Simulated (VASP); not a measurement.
**Li2ZrN2 in VASP: how settings move the PBE single point**

The PBE single point of Li2ZrN2 in the database structure, under -5.8 % biaxial strain in x and y, free along z is repeated with altered inputs. Which of them can be trusted?

The runs shown are made with VASP 6.6.1. PAW datasets, plane waves. (Simulation; spin polarisation is off.)

## Step 1: The cell

The cell comes from an earlier relaxation with r2SCAN in another program, then strained, with the atoms relaxed again.

It is trigonal, P-3m1 (No. 164); conventional cell a = 3.090 Å, c = 5.612 Å, 9.28 Å³ an atom. Li has 4 N at 1.98–2.20 Å and 3 Li at 2.23 Å; Zr has 6 N at 2.19 Å; N has 4 Li at 1.98–2.20 Å and 3 Zr at 2.19 Å.

Structure file:

```xyz
5
Lattice="3.0898 0.0000 0.0000 -1.5449 2.6758 0.0000 0.0000 0.0000 5.6117" Properties=species:S:1:pos:R:3 pbc="T T T"
Li    1.5449    0.8919    2.1363
Li    0.0000    1.7839    3.4755
Zr    0.0000    0.0000    0.0000
N     1.5449    0.8919    4.3403
N     0.0000    1.7839    1.2714
```

## Step 2: The reference run

INCAR reads:

```
ENCUT = 520.000000
SIGMA = 0.020000
EDIFF = 1.00e-07
GGA = PE
PREC = Accurate
IBRION = -1
ISIF = 2
ISMEAR = -1
NBANDS = 22
NELM = 120
NSW = 0
LASPH = .TRUE.
LCHARG = .FALSE.
LWAVE = .FALSE.
LREAL = .FALSE.
```

KPOINTS reads:

```
KPOINTS created by Atomic Simulation Environment
0
Gamma
12 12 6
0 0 0
```

POSCAR reads:

```
Li Zr N
 1.0000000000000000
     3.0897765907203958    0.0000000000288675    0.0000000000000000
    -1.5448882953851979    2.6758250195679030    0.0000000000000000
     0.0000000000000000    0.0000000000000000    5.6117141140999998
 Li  Zr  N
   2   1   2
Cartesian
  1.5448882953518643  0.8919416732085460  2.1362551326406911
 -0.0000000000166668  1.7838833463882244  3.4754589814593091
 -0.0000000000000000  0.0000000000000000  0.0000000000000000
  1.5448882953518643  0.8919416732085460  4.3403080039394251
 -0.0000000000166668  1.7838833463882244  1.2714061101605754
```

A file KPOINTS_OPT adds named points for the levels; it doesn't enter the self-consistent loop.

Potentials: the recommended PBE PAW datasets, 28 valence electrons.

Started as:

```console
mpirun -np 1 vasp_std
```

The closing lines of the self-consistent loop in OSZICAR:

```text
DAV:  13    -0.342836496929E+02   -0.15489E-05   -0.13138E-05  6260   0.274E-02    0.797E-03
DAV:  14    -0.342836494630E+02    0.22992E-06   -0.14704E-06  5310   0.787E-03    0.258E-03
DAV:  15    -0.342836494029E+02    0.60023E-07   -0.27518E-07  4404   0.346E-03
   1 F= -.34283649E+02 E0= -.34283649E+02  d E =-.803121E-14
```

Wall time 69 s (1 MPI rank of Intel Xeon Platinum 8488C, shared host); peak memory 0.28 GiB.

It gives: energy (σ→0) -34.2836 eV, pressure 21.04 GPa, gap on the mesh 1.19 eV.

## Step 3: Try 1

Changes to INCAR since step 2:

```diff
@@ -9,3 +9,2 @@
 NBANDS = 22
-NELM = 120
 NSW = 0
@@ -15 +14,9 @@
 LREAL = .FALSE.
+NELECT = 27.9
+LDAU = .TRUE.
+LDAUTYPE = 2
+LDAUL = -1 2 -1
+LDAUU = 0 1.0 0
+LDAUJ = 0 0 0
+LMAXMIX = 4
+NELM = 73
```

KPOINTS reads:

```
KPOINTS created by Atomic Simulation Environment
0
Gamma
8 8 4
0 0 0
```

POSCAR is that of step 2.

Started as:

```console
mpirun -np 1 vasp_std
```

Printed to the terminal (iteration lines stand in OSZICAR):

```text
POSCAR found type information on POSCAR LiZrN
 POSCAR found :  3 types and       5 ions
 LDA part: xc-table for (Slater+PW92), standard interpolation
 POSCAR, INCAR and KPOINTS ok, starting setup
 FFT: planning ... GRIDC
 FFT: planning ... GRID_SOFT
 FFT: planning ... GRID
 WAVECAR not read
 entering main loop
 the old and the new charge density differ
    0.279E+01
```

OSZICAR:

```text
N       E                     dE             d eps       ncg     rms          rms(c)
DAV:   1     0.221938422571E+03    0.22194E+03   -0.14239E+04  1540   0.133E+03
DAV:   2    -0.229415493477E+02   -0.24488E+03   -0.23435E+03  1932   0.373E+02
DAV:   3    -0.404493665038E+02   -0.17508E+02   -0.17338E+02  2510   0.823E+01
DAV:   4    -0.414591472354E+02   -0.10098E+01   -0.10060E+01  2132   0.176E+01
DAV:   5    -0.414728079393E+02   -0.13661E-01   -0.13660E-01  2148   0.213E+00    0.279E+01
DAV:   6    -0.343213047034E+02    0.71515E+01   -0.33333E+01  1766   0.342E+01    0.104E+01
DAV:   7    -0.343083069577E+02    0.12998E-01   -0.24298E+00  1982   0.836E+00    0.849E+00
DAV:   8    -0.343313545599E+02   -0.23048E-01   -0.46382E-01  1908   0.519E+00    0.494E+00
DAV:   9    -0.342918704505E+02    0.39484E-01   -0.10753E-01  1810   0.234E+00    0.431E-01
DAV:  10    -0.342929332290E+02   -0.10628E-02   -0.12191E-02  2106   0.746E-01    0.382E-01
DAV:  11    -0.342926751718E+02    0.25806E-03   -0.24415E-03  1824   0.328E-01    0.505E-02
DAV:  12    -0.342927242346E+02   -0.49063E-04   -0.13175E-04  1954   0.845E-02    0.139E-02
DAV:  13    -0.342927252433E+02   -0.10087E-05   -0.12317E-05  2210   0.250E-02    0.624E-03
DAV:  14    -0.342927249674E+02    0.27592E-06   -0.17271E-06  1870   0.795E-03    0.279E-03
DAV:  15    -0.342927249223E+02    0.45121E-07   -0.22169E-07  1574   0.307E-03
   1 F= -.34292725E+02 E0= -.34292112E+02  d E =-.122607E-02
```

OUTCAR, selected sections:

```text
k-points           NKPTS =     35   k-points in BZ     NKDIM =     35   number of bands    NBANDS=     22

   NELECT =      27.9000    total number of electrons

   dimension x,y,z NGX =    24 NGY =   24 NGZ =   42
   dimension x,y,z NGXF=    48 NGYF=   48 NGZF=   84

  energy-cutoff  :      520.00
  volume of cell :       46.40
      direct lattice vectors                 reciprocal lattice vectors
     3.089776591  0.000000000  0.000000000     0.323647995  0.186858257  0.000000000
    -1.544888295  2.675825020  0.000000000    -0.000000000  0.373716515  0.000000000
     0.000000000  0.000000000  5.611714114     0.000000000  0.000000000  0.178198672

 k-points in reciprocal lattice and weights: KPOINTS created by Atomic Simulation Env
   0.00000000  0.00000000  0.00000000       0.004
   0.12500000  0.00000000  0.00000000       0.023
   0.25000000  0.00000000  0.00000000       0.023
   0.37500000  0.00000000  0.00000000       0.023
   0.50000000  0.00000000  0.00000000       0.012
   0.12500000  0.12500000  0.00000000       0.023
   0.25000000  0.12500000  0.00000000       0.047
   0.37500000  0.12500000  0.00000000       0.047
[... 27 more k-points ...]

 E-fermi :   6.7048

 k-point     1 :       0.0000    0.0000    0.0000
  band No.  band energies     occupation
      1     -40.8517      2.00000
      2     -37.2362      2.00000
      3     -37.0199      2.00000
      4     -19.1909      2.00000
      5     -18.4249      2.00000
      6     -18.4249      2.00000
      7      -6.7737      2.00000
      8      -5.0853      2.00000
      9       2.1042      2.00000
     10       4.4277      2.00000
     11       4.4277      2.00000
     12       6.2880      2.00000
     13       7.0630      0.00000
     14       7.0630      0.00000
     15       9.9910      0.00000
     16      10.5032      0.00000
     17      10.5032      0.00000
     18      12.8633      0.00000
     19      14.1129      0.00000
     20      14.1129      0.00000
     21      15.3791      0.00000
     22      16.1125      0.00000

 k-point     2 :       0.1250    0.0000    0.0000
  band No.  band energies     occupation
      1     -40.8274      2.00000
      2     -37.2266      2.00000
      3     -37.0249      2.00000
      4     -19.1427      2.00000
      5     -18.6351      2.00000
      6     -18.4661      2.00000
      7      -6.5259      2.00000
      8      -5.2158      2.00000
      9       2.3993      2.00000
     10       4.0520      2.00000
     11       4.5552      2.00000
     12       6.0720      2.00000
     13       6.5137      1.99986
     14       6.6854      1.45023
     15      10.0394      0.00000
     16      10.4711      0.00000
     17      10.9657      0.00000
     18      13.1258      0.00000
     19      14.0792      0.00000
     20      14.2038      0.00000
     21      16.2386      0.00000
     22      16.6684      0.00000

[... the tables of k-points 3 to 35 left out ...]

  Total        8.2210126      8.2210126      0.5976465     -0.0000000      0.0000000      0.0000000
  in kB      283.8935790    283.8935790     20.6383349     -0.0000000      0.0000000      0.0000000
  external PRESSURE =     196.1418310 kB  Pullay stress =       0.0000000 kB

 POSITION                                       TOTAL-FORCE (eV/Angst)
 -----------------------------------------------------------------------------------
      1.54489      0.89194      2.13626         0.000000      0.000000      0.086859
     -0.00000      1.78388      3.47546        -0.000000     -0.000000     -0.086859
      0.00000      0.00000      0.00000        -0.000000      0.000000      0.000000
      1.54489      0.89194      4.34031        -0.000000      0.000000     -0.208232
     -0.00000      1.78388      1.27141        -0.000000      0.000000      0.208232
 -----------------------------------------------------------------------------------
    total drift:                               -0.000000      0.000000     -0.000000

  FREE ENERGIE OF THE ION-ELECTRON SYSTEM (eV)
  ---------------------------------------------------
  free  energy   TOTEN  =       -34.2927249223 eV

  energy  without entropy=      -34.2914988500  energy(sigma->0) =      -34.29211189
```

Wall time 25 s (1 MPI rank of Intel Xeon Platinum 8488C, shared host); peak memory 0.18 GiB.

Changed: NELECT = 27.9, LDAU = .TRUE., LDAUTYPE = 2, LDAUL = -1 2 -1, LDAUU = 0 1.0 0, LDAUJ = 0 0 0, LMAXMIX = 4, NELM = 73, mesh 8×8×4. The run ends normally. Its total energy is on another scale than the reference's; the pressure goes from 21.0 to 19.6 GPa. The pressure of a charged cell depends on the background and is no physical response. The cell is charged, with a uniform background to balance it.

## Step 4: Try 2

Changes to INCAR since step 2:

```diff
@@ -9,3 +9,2 @@
 NBANDS = 22
-NELM = 120
 NSW = 0
@@ -15 +14,2 @@
 LREAL = .FALSE.
+NELM = 93
```

KPOINTS reads:

```
KPOINTS created by Atomic Simulation Environment
0
Gamma
8 8 4
0 0 0
```

POSCAR is that of step 2.

Started as:

```console
mpirun -np 1 vasp_std
```

Printed to the terminal (iteration lines stand in OSZICAR):

```text
POSCAR found type information on POSCAR LiZrN
 POSCAR found :  3 types and       5 ions
 LDA part: xc-table for (Slater+PW92), standard interpolation
 POSCAR, INCAR and KPOINTS ok, starting setup
 FFT: planning ... GRIDC
 FFT: planning ... GRID_SOFT
 FFT: planning ... GRID
 WAVECAR not read
 entering main loop
```

OSZICAR:

```text
N       E                     dE             d eps       ncg     rms          rms(c)
DAV:   1     0.223083373069E+03    0.22308E+03   -0.14911E+04  1540   0.138E+03
DAV:   2    -0.228185202049E+02   -0.24590E+03   -0.23509E+03  1944   0.374E+02
DAV:   3    -0.404586643033E+02   -0.17640E+02   -0.17500E+02  2502   0.827E+01
DAV:   4    -0.414873146422E+02   -0.10287E+01   -0.10249E+01  2120   0.177E+01
DAV:   5    -0.415004626725E+02   -0.13148E-01   -0.13147E-01  2174   0.213E+00    0.276E+01
DAV:   6    -0.343618936228E+02    0.71386E+01   -0.35276E+01  1766   0.347E+01    0.107E+01
DAV:   7    -0.343026772398E+02    0.59216E-01   -0.27270E+00  1952   0.893E+00    0.897E+00
DAV:   8    -0.343243364917E+02   -0.21659E-01   -0.50920E-01  1866   0.546E+00    0.564E+00
DAV:   9    -0.342816378263E+02    0.42699E-01   -0.10938E-01  1798   0.244E+00    0.421E-01
DAV:  10    -0.342821860556E+02   -0.54823E-03   -0.15186E-02  2086   0.818E-01    0.428E-01
DAV:  11    -0.342818265417E+02    0.35951E-03   -0.27829E-03  1830   0.352E-01    0.490E-02
DAV:  12    -0.342818840413E+02   -0.57500E-04   -0.12240E-04  1952   0.827E-02    0.165E-02
DAV:  13    -0.342818856099E+02   -0.15686E-05   -0.13104E-05  2126   0.274E-02    0.787E-03
DAV:  14    -0.342818853627E+02    0.24721E-06   -0.15392E-06  1866   0.796E-03    0.266E-03
DAV:  15    -0.342818853029E+02    0.59782E-07   -0.28292E-07  1550   0.344E-03
   1 F= -.34281885E+02 E0= -.34281885E+02  d E =-.122930E-13
```

OUTCAR, selected sections:

```text
k-points           NKPTS =     35   k-points in BZ     NKDIM =     35   number of bands    NBANDS=     22

   NELECT =      28.0000    total number of electrons

   dimension x,y,z NGX =    24 NGY =   24 NGZ =   42
   dimension x,y,z NGXF=    48 NGYF=   48 NGZF=   84

  energy-cutoff  :      520.00
  volume of cell :       46.40
      direct lattice vectors                 reciprocal lattice vectors
     3.089776591  0.000000000  0.000000000     0.323647995  0.186858257  0.000000000
    -1.544888295  2.675825020  0.000000000    -0.000000000  0.373716515  0.000000000
     0.000000000  0.000000000  5.611714114     0.000000000  0.000000000  0.178198672

 k-points in reciprocal lattice and weights: KPOINTS created by Atomic Simulation Env
   0.00000000  0.00000000  0.00000000       0.004
   0.12500000  0.00000000  0.00000000       0.023
   0.25000000  0.00000000  0.00000000       0.023
   0.37500000  0.00000000  0.00000000       0.023
   0.50000000  0.00000000  0.00000000       0.012
   0.12500000  0.12500000  0.00000000       0.023
   0.25000000  0.12500000  0.00000000       0.047
   0.37500000  0.12500000  0.00000000       0.047
[... 27 more k-points ...]

 E-fermi :   7.6227

 k-point     1 :       0.0000    0.0000    0.0000
  band No.  band energies     occupation
      1     -40.6989      2.00000
      2     -37.3471      2.00000
      3     -37.1304      2.00000
      4     -19.0557      2.00000
      5     -18.2777      2.00000
      6     -18.2777      2.00000
      7      -6.7650      2.00000
      8      -5.0749      2.00000
      9       2.0337      2.00000
     10       4.3788      2.00000
     11       4.3788      2.00000
     12       6.2788      2.00000
     13       7.0755      2.00000
     14       7.0755      2.00000
     15       9.8030      0.00000
     16      10.3062      0.00000
     17      10.3062      0.00000
     18      12.7804      0.00000
     19      14.0221      0.00000
     20      14.0221      0.00000
     21      15.3876      0.00000
     22      16.0956      0.00000

 k-point     2 :       0.1250    0.0000    0.0000
  band No.  band energies     occupation
      1     -40.6744      2.00000
      2     -37.3374      2.00000
      3     -37.1353      2.00000
      4     -19.0070      2.00000
      5     -18.4901      2.00000
      6     -18.3192      2.00000
      7      -6.5170      2.00000
      8      -5.2086      2.00000
      9       2.3332      2.00000
     10       4.0054      2.00000
     11       4.5129      2.00000
     12       6.0602      2.00000
     13       6.5061      2.00000
     14       6.6795      2.00000
     15       9.8555      0.00000
     16      10.3037      0.00000
     17      10.7804      0.00000
     18      13.0370      0.00000
     19      13.9954      0.00000
     20      14.1107      0.00000
     21      16.2325      0.00000
     22      16.6520      0.00000

[... the tables of k-points 3 to 35 left out ...]

  Total        8.7225827      8.7225827      0.8428114     -0.0000000      0.0000000      0.0000000
  in kB      301.2141372    301.2141372     29.1045347     -0.0000000      0.0000000      0.0000000
  external PRESSURE =     210.5109364 kB  Pullay stress =       0.0000000 kB

 POSITION                                       TOTAL-FORCE (eV/Angst)
 -----------------------------------------------------------------------------------
      1.54489      0.89194      2.13626        -0.000000     -0.000000     -0.017056
     -0.00000      1.78388      3.47546         0.000000      0.000000      0.017056
      0.00000      0.00000      0.00000         0.000000     -0.000000     -0.000000
      1.54489      0.89194      4.34031        -0.000000     -0.000000     -0.122266
     -0.00000      1.78388      1.27141         0.000000      0.000000      0.122266
 -----------------------------------------------------------------------------------
    total drift:                               -0.000000      0.000000     -0.000000

  FREE ENERGIE OF THE ION-ELECTRON SYSTEM (eV)
  ---------------------------------------------------
  free  energy   TOTEN  =       -34.2818853029 eV

  energy  without entropy=      -34.2818853029  energy(sigma->0) =      -34.28188530
```

Run time: 25 s. Hardware: 1 MPI rank of Intel Xeon Platinum 8488C, shared host; peak memory 0.18 GiB.

Changed: NELM = 93, mesh 8×8×4. VASP runs to the end. Against the reference the energy moves by +0.4 meV/atom.

## Step 5: Side by side

| run | changed | ending | energy change (meV/atom) | pressure (GPa) | gap on the mesh (eV; negative: overlap) | electronic steps | time | usable |
| --- | --- | --- | --- | --- | --- | --- | --- | --- |
| ref. | – | converged | 0 | 21.0 | 1.19 | 15 | 69 s | yes |
| 1 | NELECT = 27.9, LDAU = .TRUE., LDAUTYPE = 2, LDAUL = -1 2 -1, LDAUU = 0 1.0 0, LDAUJ = 0 0 0, LMAXMIX = 4, NELM = 73, mesh 8×8×4 | converged | – | 19.6 | – | 15 | 25 s | no |
| 2 | NELM = 93, mesh 8×8×4 | converged | 0.4 | 21.1 | 1.19 | 15 | 25 s | yes |

**Reading.** Of 2 altered inputs, 1 ended normally on a faulty or unsound input, 1 gave usable results. «NELM = 93, mesh 8×8×4» moves the energy by 0.4 meV/atom.
